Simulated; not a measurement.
**ScB₁₂: field gradients at two levels of theory**

Cell: a computed structure from the Materials Project (it need not be an observed phase), taken as it stands.

```cif
data_ScB12
_symmetry_space_group_name_H-M 'Fm-3m'
_symmetry_Int_Tables_number 225
_cell_length_a 7.4041
_cell_length_b 7.4041
_cell_length_c 7.4041
_cell_angle_alpha 90.000
_cell_angle_beta 90.000
_cell_angle_gamma 90.000
loop_
_atom_site_label
_atom_site_type_symbol
_atom_site_symmetry_multiplicity
_atom_site_Wyckoff_symbol
_atom_site_fract_x
_atom_site_fract_y
_atom_site_fract_z
Sc Sc 4 a 0.0000 0.0000 0.0000
B B 48 i 0.3307 0.6693 0.5000
```

One atom of each set is listed; the run and its k-mesh use a cell of 13 atoms with edges of 5.24, 5.24, 5.24 Å.

First run. All values are calculated (DFT, PBE, plane waves and PAW, scalar-relativistic, 420 eV cutoff, Γ-centred 8×8×8 k-points, Fermi–Dirac smearing 0.05 eV), not measured.

| site | V_zz (10²¹ V/m²) | η |
| --- | --- | --- |
| B | 1.27 | 0.88 |

Second run. The same atoms and settings, except that the functional is r2SCAN and the cutoff is 500 eV.

Q: What does the second run give?

A: 

| site | V_zz | η | change of V_zz |
| --- | --- | --- | --- |
| B | 1.28 | 0.89 | +0.01 |

No V_zz moves by more than 0.01. Sites without a gradient aren't listed.

The run finds no gap above 0.1 eV (a metal, or nearly one), so the gradients can move by 10 % or more with the k-mesh.

Time and hardware: of two timed runs behind this (inputs of 13 atoms), the shorter took 8.4 s of wall time and the longer 19 s, on one thread of Arm Neoverse V2. Launch command: `dft run input.yaml --threads 1 --pin off --max-ram 2560MiB --backend cpu --events-out ev --progress --plain --runs-dir out`. The hosts were shared, so the times are rough. The program was a development build.
